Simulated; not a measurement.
# CuF2 (P2_1/c): a series of runs, part 2 of 2

### Step 4. Band structure, PBEsol+U

input.yaml reads:

```yaml
crystal:
  lattice:
    - [3.32, 0.0, 0.0]
    - [0.0, 4.54, 0.0]
    - [-2.7868682953, 0.0, 4.5589330534]
  atoms:
    - { symbol: Cu, position: [0.0, 0.5, 0.5] }
    - { symbol: Cu, position: [0.0, 0.0, 0.0] }
    - { symbol: F, position: [0.256, 0.2, 0.8] }
    - { symbol: F, position: [0.744, 0.7, 0.7] }
    - { symbol: F, position: [0.744, 0.8, 0.2] }
    - { symbol: F, position: [0.256, 0.3, 0.3] }
hamiltonian:
  xc: pbesol
  pseudopotentials: { kind: paw }
  hubbard: { sites: [{ species: Cu, l: d, u_eff: 6.0 }] }
kpoints:
  mp_grid: { grid: [9, 6, 6] }
  band_path:
    path:
      - [[0.0, 0.0, 0.0], [0.0, 0.0, -0.5], [-0.4642567096, 0.0, -0.1102944865], [-0.5, 0.0, 0.0], [-0.5, -0.5, 0.0], [-0.5357432904, -0.5, 0.1102944865], [-0.5, -0.5, 0.5], [-0.5, 0.0, 0.5], [-0.5357432904, 0.0, 0.1102944865]]
      - [[-0.4642567096, -0.5, -0.1102944865], [0.0, -0.5, -0.5], [0.0, -0.5, 0.0]]
      - [[0.0, 0.0, -0.5], [0.0, -0.5, -0.5]]
    npoints: 14
scf:
  occupations: { method: fermi_dirac, width: 0.05 }
  n_extra_bands: 15
output:
  forces: true
  stress: true
  eigenvalues: true
  fatbands: false
  write_density: true
  write_potential: true
  elf: true
  volumetric_format: npy
```

Potentials or basis: built-in PAW.

Launch:

```console
> dft run input.yaml --threads 2 --pin off --max-ram 5632MiB --backend cpu --events-out ev --progress --plain --runs-dir out
```

The program printed:

```text
Warning: RAYON_NUM_THREADS=2 ignored (pool sized by the plan → 2); use --threads N
Cu: projections on atomic orbitals take those of the free atom [Ne] 3s2 3p6 3d10 4s1, of charge +0.00 (hamiltonian.pseudopotentials.projection_atoms); the dataset's partial waves leave at most 2.0e-6 of an orbital's norm unspanned inside its sphere
[... 80 lines left out ...]
  k-point 1: bands = ["-104.9089", "-104.9089", "-62.7518", "-62.7517", "-62.7178", "-62.7172", "-61.8826", "-61.8825", "-17.2588", "-16.5861", "-16.4799", "-16.4625", "-1.5208", "-0.6910", "-0.3728", "0.0595", "0.1450", "0.6994", "0.8736", "1.3823", "1.4354", "1.8580", "2.2020", "2.2592", "2.5648", "2.7027", "2.8189", "2.9213", "3.4310", "3.5947", "3.6837", "4.4645", "5.0758", "6.1722", "9.7025", "14.2553", "14.8991", "15.9721", "18.9528", "19.1500", "19.8999", "20.4657", "20.9091", "22.8659", "23.3542", "24.8291", "27.2402", "27.3523"]
  k-point 2: bands = ["-104.9089", "-104.9089", "-62.7518", "-62.7517", "-62.7177", "-62.7174", "-61.8826", "-61.8825", "-17.1273", "-16.7446", "-16.4745", "-16.4594", "-1.1379", "-0.5713", "-0.0718", "0.1166", "0.1734", "0.4227", "0.5448", "1.0015", "1.1128", "1.5045", "2.4429", "2.5020", "2.6278", "2.7897", "2.7966", "2.9755", "3.2826", "3.4521", "4.0389", "4.3503", "5.1971", "5.8920", "10.6587", "13.1481", "15.3250", "16.0568", "18.7976", "19.0836", "20.2763", "21.0223", "21.6143", "23.0874", "23.0874", "25.1261", "25.4751", "26.3641"]
  k-point 111: bands = ["-104.9089", "-104.9089", "-62.7528", "-62.7528", "-62.7175", "-62.7175", "-61.8833", "-61.8833", "-16.7663", "-16.7663", "-16.5610", "-16.5610", "-0.7827", "-0.7827", "-0.3144", "-0.3144", "0.2308", "0.2308", "0.9889", "0.9889", "1.3829", "1.3829", "2.3193", "2.3193", "2.4188", "2.4188", "3.0151", "3.0151", "3.4069", "3.4069", "3.5514", "3.5514", "5.5250", "5.5250", "14.3045", "14.3045", "15.9233", "15.9233", "17.7040", "17.7040", "18.7947", "18.7947", "21.7736", "21.7736", "23.9563", "23.9563", "26.3115", "26.3115"]
Occupation matrices written to <dir>
```

bands.tsv:

```text
# k_distance	band_0	band_1	band_2	band_3	band_4	band_5	band_6	band_7	band_8	band_9	band_10	band_11	band_12	band_13	band_14	band_15	band_16	band_17	band_18	band_19	band_20	band_21	band_22	band_23	band_24	band_25	band_26	band_27	band_28	band_29	band_30	band_31	band_32	band_33	band_34	band_35	band_36	band_37	band_38	band_39	band_40	band_41	band_42	band_43	band_44	band_45	band_46	band_47
[... 179 lines left out ...]
6.635565	-110.329439	-110.329439	-68.171990	-68.171990	-68.137744	-68.137744	-67.302795	-67.302795	-22.290170	-22.290170	-21.962127	-21.962127	-6.626748	-6.626748	-5.443491	-5.443491	-4.464338	-4.464338	-4.283145	-4.283145	-3.598769	-3.598769	-3.479574	-3.479574	-3.162770	-3.162770	-2.941807	-2.941807	-1.717252	-1.717252	-1.379395	-1.379395	-0.131531	-0.131531	7.790367	7.790367	8.798240	8.798240	14.340669	14.340669	16.622273	16.622273	17.166752	17.166752	17.513416	17.513416	19.779091	19.779091
```

rho_z.tsv:

```text
# z_ang	rho[e/angstrom^3]
# format = dft-planar-average/11
# lattice	3.320000000	0.000000000	0.000000000
# lattice	0.000000000	4.540000000	0.000000000
# lattice	-2.786868295	0.000000000	4.558933053
# sites	6
# site	29	-1.393434148	2.270000000	2.279466527
# site	29	0.000000000	0.000000000	0.000000000
# site	9	-1.379574636	0.908000000	3.647146443
# site	9	0.519272193	3.178000000	3.191253137
# site	9	1.912706341	3.632000000	0.911786611
# site	9	0.013859511	1.362000000	1.367679916
0.000000	1.819969e0
0.148424	1.611265e0
0.296848	1.162677e0
0.445272	7.829499e-1
0.593696	6.157476e-1
0.742120	6.278649e-1
0.890545	7.249159e-1
1.038969	8.318874e-1
1.187393	9.088193e-1
1.335817	9.363540e-1
1.484241	9.088193e-1
1.632665	8.318874e-1
1.781089	7.249159e-1
1.929513	6.278649e-1
2.077937	6.157476e-1
2.226361	7.829499e-1
2.374785	1.162677e0
2.523210	1.611265e0
2.671634	1.819969e0
2.820058	1.611265e0
2.968482	1.162677e0
3.116906	7.829499e-1
3.265330	6.157476e-1
3.413754	6.278649e-1
3.562178	7.249159e-1
3.710602	8.318874e-1
3.859026	9.088193e-1
4.007450	9.363540e-1
4.155875	9.088193e-1
4.304299	8.318874e-1
4.452723	7.249159e-1
4.601147	6.278649e-1
4.749571	6.157476e-1
4.897995	7.829499e-1
5.046419	1.162677e0
5.194843	1.611265e0
```

It took 7.1 s on 2 threads of AMD EPYC 9R45 (Zen 5), shared host; peak memory 0.89 GiB.

Results:

```yaml
Free_energy: -16373.8745 eV
Pressure: -0.1 GPa
Largest_force: 0.263 eV/Å
Band_gap_on_the_k_mesh: none (metal or under the smearing width)
```

Forces in eV/Å, atoms in the order of the input:
```
Cu   0.000  0.000  0.000
Cu   0.000  0.000  0.000
F   -0.077  0.172 -0.184
F    0.077  0.172  0.184
F    0.077 -0.172  0.184
F   -0.077 -0.172 -0.184
```

Stress tensor (GPa, compression positive):
```
 0.46  0.00  0.34
 0.00 -0.40  0.00
 0.34  0.00 -0.44
```

Levels at the corners of the path, in eV from the Fermi level:
```tsv
point	band 29	band 30	band 31	band 32	band 33	band 34	band 35	band 36	band 37	band 38
Γ	-2.09	-1.93	-1.72	-0.90	-0.36	0.85	3.91	9.31	9.43	10.32
Y	-2.20	-2.20	-1.18	-1.18	0.09	0.09	6.47	6.47	10.38	10.38
H	-2.43	-1.93	-1.77	-1.72	-0.37	0.81	8.73	9.32	9.55	10.94
C	-2.57	-1.96	-1.75	-1.70	-0.36	0.88	8.67	9.50	9.94	10.31
E	-2.14	-2.14	-1.72	-1.72	-0.06	-0.06	8.96	8.96	11.01	11.01
M1	-2.01	-2.01	-1.76	-1.76	-0.04	-0.04	8.98	8.98	11.02	11.02
A	-2.32	-2.32	-1.74	-1.74	0.28	0.28	9.33	9.33	9.89	9.89
X	-1.92	-1.92	-1.79	-1.79	-0.38	-0.38	8.28	8.28	11.52	11.52
H1	-2.43	-1.93	-1.77	-1.72	-0.37	0.81	8.73	9.32	9.55	10.94
M	-2.01	-2.01	-1.76	-1.76	-0.04	-0.04	8.98	8.98	11.02	11.02
D	-1.72	-1.72	-1.38	-1.38	-0.13	-0.13	7.79	7.79	8.80	8.80
Z	-2.21	-2.21	-1.22	-1.22	0.16	0.16	6.48	6.48	10.35	10.35
Y	-2.20	-2.20	-1.18	-1.18	0.09	0.09	6.47	6.47	10.38	10.38
D	-1.72	-1.72	-1.38	-1.38	-0.13	-0.13	7.79	7.79	8.80	8.80
```

Eigenvalues of the final occupation matrices:
```csv
site,spin,trace,eigenvalues
site 1,1,4.70,0.72 0.98 1.00 1.00 1.00
site 2,1,4.70,0.72 0.98 1.00 1.00 1.00
```

Caveat: the pressure holds a Pulay correction of +0.8 GPa for the finite cutoff; the run has no spin polarisation; U without spin polarisation on a metal has little footing; the PAW data sets come from PBE, with cores solved anew for the run's functional, which leaves a small shift of forces and pressure.

### Step 5. Band structure, PBEsol+U

Edit input.yaml of step 4 so:

```diff
@@ -15,3 +15,3 @@
   pseudopotentials: { kind: paw }
-  hubbard: { sites: [{ species: Cu, l: d, u_eff: 6.0 }] }
+  hubbard: { sites: [{ species: Cu, l: d, u_eff: 8.0 }] }
 kpoints:
@@ -32,5 +32 @@
   fatbands: false
-  write_density: true
-  write_potential: true
-  elf: true
-  volumetric_format: npy
```

Launch:

```console
> dft run input.yaml --threads 2 --pin off --max-ram 5632MiB --backend cpu --events-out ev --progress --plain --runs-dir out
```

It took 6.9 s on 2 threads of AMD EPYC 9R45 (Zen 5), shared host; peak memory 0.74 GiB.

Results (log left out):

- Free energy: -16372.9953 eV
- Pressure: 0.4 GPa
- Largest force: 0.245 eV/Å
- Band gap on the k mesh: none (metal or under the smearing width)

Forces on the atoms (eV/Å):
```
Cu   0.000  0.000  0.000
Cu   0.000  0.000  0.000
F   -0.051  0.162 -0.176
F    0.051  0.162  0.176
F    0.051 -0.162  0.176
F   -0.051 -0.162 -0.176
```

Stress tensor (GPa, compression positive):
```
1.01 0.00 0.18
0.00 0.04 0.00
0.18 0.00 0.02
```

Levels at the corners of the path, in eV from the Fermi level:
```csv
point,band 31,band 32,band 33,band 34,band 35,band 36
Γ,-1.79,-1.04,-0.42,0.87,4.14,9.56
Y,-1.32,-1.32,0.10,0.10,6.69,6.69
H,-1.80,-1.77,-0.41,0.83,8.97,9.55
C,-1.79,-1.75,-0.40,0.91,8.92,9.73
E,-1.83,-1.83,-0.05,-0.05,9.21,9.21
M1,-1.87,-1.87,-0.04,-0.04,9.23,9.23
A,-1.77,-1.77,0.27,0.27,9.57,9.57
X,-1.93,-1.93,-0.40,-0.40,8.52,8.52
H1,-1.80,-1.77,-0.41,0.83,8.97,9.55
M,-1.87,-1.87,-0.04,-0.04,9.23,9.23
D,-1.56,-1.56,-0.15,-0.15,8.02,8.02
Z,-1.35,-1.35,0.17,0.17,6.71,6.71
Y,-1.32,-1.32,0.10,0.10,6.69,6.69
D,-1.56,-1.56,-0.15,-0.15,8.02,8.02
```

Eigenvalues of the final occupation matrices:
| site | spin | trace | eigenvalues |
| --- | --- | --- | --- |
| site 1 | 1 | 4.71 | 0.73 0.99 1.00 1.00 1.00 |
| site 2 | 1 | 4.71 | 0.73 0.99 1.00 1.00 1.00 |

Caveat: the pressure holds a Pulay correction of +0.8 GPa for the finite cutoff; the run has no spin polarisation; U without spin polarisation on a metal has little footing; the PAW data sets come from PBE, with cores solved anew for the run's functional, which leaves a small shift of forces and pressure.

### Step 6. Overview

```tsv
U	gap on the mesh (eV)	pressure (GPa)	largest force (eV/Å)
Cu d U = 4 eV	none	-0.5	0.27
Cu d U = 5 eV	none	-0.3	0.27
Cu d U = 6 eV	none	-0.1	0.26
Cu d U = 8 eV	none	0.4	0.24
```

Alike in all rows: task band structure; level PBEsol+U; potentials or basis built-in PAW; no spin polarisation; cell as given; k mesh 9 × 6 × 6; cutoff (eV) 420; smearing fermi-dirac 0.05 eV.

Every run on the cell as given and a fine mesh finds a metal.

Caveats: the run has no spin polarisation; U without spin polarisation on a metal has little footing; the PAW data sets come from PBE, with cores solved anew for the run's functional, which leaves a small shift of forces and pressure.

Total energies depend on the potentials used, so only differences within one code and one set of settings carry meaning.
